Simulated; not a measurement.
# Relaxation: Yb2CdSe4

The command:

```bash
dft run input.yaml --threads 2 --pin off --max-ram 3584MiB --backend cpu --events-out ev --progress --plain --runs-dir out
```

input.yaml:

```yaml
crystal:
  lattice:
    - [0.0, 5.848602, 5.848602]
    - [5.848602, 0.0, 5.848602]
    - [5.848602, 5.848602, 0.0]
  atoms:
    - { symbol: Cd, position: [0.0, 0.0, 0.0] }
    - { symbol: Cd, position: [0.25, 0.25, 0.25] }
    - { symbol: Yb, position: [0.625, 0.625, 0.625] }
    - { symbol: Yb, position: [0.125, 0.625, 0.625] }
    - { symbol: Yb, position: [0.625, 0.625, 0.125] }
    - { symbol: Yb, position: [0.625, 0.125, 0.625] }
    - { symbol: Se, position: [0.378, 0.378, 0.378] }
    - { symbol: Se, position: [0.384, 0.872, 0.872] }
    - { symbol: Se, position: [0.378, 0.378, 0.866] }
    - { symbol: Se, position: [0.872, 0.384, 0.872] }
    - { symbol: Se, position: [0.866, 0.378, 0.378] }
    - { symbol: Se, position: [0.872, 0.872, 0.872] }
    - { symbol: Se, position: [0.378, 0.866, 0.378] }
    - { symbol: Se, position: [0.872, 0.872, 0.384] }
kpoints:
  mp_grid: { grid: [4, 4, 4], shift: [0, 0, 0] }
magnetization:
  spin_polarized: false
scf:
  occupations: { method: fermi_dirac }
  lower_state_search: "off"
hamiltonian:
  pseudopotentials: { kind: paw }
  xc: r2scan
basis:
  ecutwfc: 500
  fft_grid_basis: typed
relax:
  max_steps: 60
output:
  forces: true
  stress: true
  eigenvalues: true
  bader: true
  populations: true
  elf: true
  write_potential: true
  volumetric_format: npy
  dos:
    e_range: [-12, 8]
    de: 0.05
    projected: { site_lists: { Cd: [Cd], Se: [Se], Yb: [Yb] } }
  write_density: true
checkpoint:
  read: saved_state
```

Origin of the cell: a database entry, scaled a little.

The smearing width isn't typed, so it takes its default of 0.1 eV.

The saved state is a converged single point of the same cell.

Steps:

```csv
step,ΔF (meV/atom),max force component (eV/Å),SCF iterations,step was
1,0.0,0.468,9,accepted
2,-3.5,0.387,11,accepted
3,-16.5,0.064,8,accepted
4,-16.8,0.001,9,accepted
5,-16.8,0.001,3,accepted
```

Step 1, with forces in eV/Å:

```xyz
14
Lattice="0.000 5.849 5.849 5.849 0.000 5.849 5.849 5.849 0.000" Properties=species:S:1:pos:R:3:forces:R:3 pbc="T T T" step=1
Cd    0.000    0.000    0.000    0.000    0.000    0.000
Cd    2.924    2.924    2.924    0.000    0.000    0.000
Yb    7.311    7.311    7.311    0.000    0.000    0.000
Yb    7.311    4.386    4.386    0.000    0.000    0.000
Yb    4.386    4.386    7.311    0.000    0.000    0.000
Yb    4.386    7.311    4.386    0.000    0.000    0.000
Se    4.422    4.422    4.422    0.468    0.468    0.468
Se   10.200    7.346    7.346   -0.468    0.468    0.468
Se    7.276    7.276    4.422   -0.468   -0.468    0.468
Se    7.346   10.200    7.346    0.468   -0.468    0.468
Se    4.422    7.276    7.276    0.468   -0.468   -0.468
Se   10.200   10.200   10.200   -0.468   -0.468   -0.468
Se    7.276    4.422    7.276   -0.468    0.468   -0.468
Se    7.346    7.346   10.200    0.468    0.468   -0.468
```

Step 2, with forces in eV/Å:

```xyz
14
Lattice="0.000 5.849 5.849 5.849 0.000 5.849 5.849 5.849 0.000" Properties=species:S:1:pos:R:3:forces:R:3 pbc="T T T" step=2
Cd    0.000    0.000    0.000    0.000    0.000    0.000
Cd    2.924    2.924    2.924    0.000    0.000    0.000
Yb    7.311    7.311    7.311    0.000    0.000    0.000
Yb    7.311    4.386    4.386    0.000    0.000    0.000
Yb    4.386    4.386    7.311    0.000    0.000    0.000
Yb    4.386    7.311    4.386    0.000    0.000    0.000
Se    4.504    4.504    4.504   -0.387   -0.387   -0.387
Se   10.118    7.428    7.428    0.387   -0.387   -0.387
Se    7.193    7.193    4.504    0.387    0.387   -0.387
Se    7.428   10.118    7.428   -0.387    0.387   -0.387
Se    4.504    7.193    7.193   -0.387    0.387    0.387
Se   10.118   10.118   10.118    0.387    0.387    0.387
Se    7.193    4.504    7.193    0.387   -0.387    0.387
Se    7.428    7.428   10.118   -0.387   -0.387    0.387
```

Step 3, with forces in eV/Å:

```xyz
14
Lattice="0.000 5.849 5.849 5.849 0.000 5.849 5.849 5.849 0.000" Properties=species:S:1:pos:R:3:forces:R:3 pbc="T T T" step=3
Cd    0.000    0.000    0.000    0.000    0.000    0.000
Cd    2.924    2.924    2.924    0.000    0.000    0.000
Yb    7.311    7.311    7.311    0.000    0.000    0.000
Yb    7.311    4.386    4.386    0.000    0.000    0.000
Yb    4.386    4.386    7.311    0.000    0.000    0.000
Yb    4.386    7.311    4.386    0.000    0.000    0.000
Se    4.458    4.458    4.458    0.064    0.064    0.064
Se   10.163    7.382    7.382   -0.064    0.064    0.064
Se    7.239    7.239    4.458   -0.064   -0.064    0.064
Se    7.382   10.163    7.382    0.064   -0.064    0.064
Se    4.458    7.239    7.239    0.064   -0.064   -0.064
Se   10.163   10.163   10.163   -0.064   -0.064   -0.064
Se    7.239    4.458    7.239   -0.064    0.064   -0.064
Se    7.382    7.382   10.163    0.064    0.064   -0.064
```

Step 5, with forces in eV/Å:

```xyz
14
Lattice="0.000 5.849 5.849 5.849 0.000 5.849 5.849 5.849 0.000" Properties=species:S:1:pos:R:3:forces:R:3 pbc="T T T" step=5
Cd    0.000    0.000    0.000    0.000    0.000    0.000
Cd    2.924    2.924    2.924    0.000    0.000    0.000
Yb    7.311    7.311    7.311    0.000    0.000    0.000
Yb    7.311    4.386    4.386    0.000    0.000    0.000
Yb    4.386    4.386    7.311    0.000    0.000    0.000
Yb    4.386    7.311    4.386    0.000    0.000    0.000
Se    4.464    4.464    4.464   -0.001   -0.001   -0.001
Se   10.157    7.389    7.389    0.001   -0.001   -0.001
Se    7.233    7.233    4.464    0.001    0.001   -0.001
Se    7.389   10.157    7.389   -0.001    0.001   -0.001
Se    4.464    7.233    7.233   -0.001    0.001    0.001
Se   10.157   10.157   10.157    0.001    0.001    0.001
Se    7.233    4.464    7.233    0.001   -0.001    0.001
Se    7.389    7.389   10.157   -0.001   -0.001    0.001
```

```yaml
Free_energy_lowered_by: 16.8 meV/atom
Final_pressure: -0.74 GPa
Relaxation_steps_listed: 5
```

Caveats: f shells without a U or exact exchange are poorly placed; no spin polarisation, so a magnetic state may lie lower; no spin-orbit coupling, though heavy elements are present; the SCF threshold is looser than advised for a stress; the relaxation held the start's symmetry, so the end may be a saddle point.

Time: 380 s of wall time on 2 CPU thread(s) of a shared host, from a saved density.
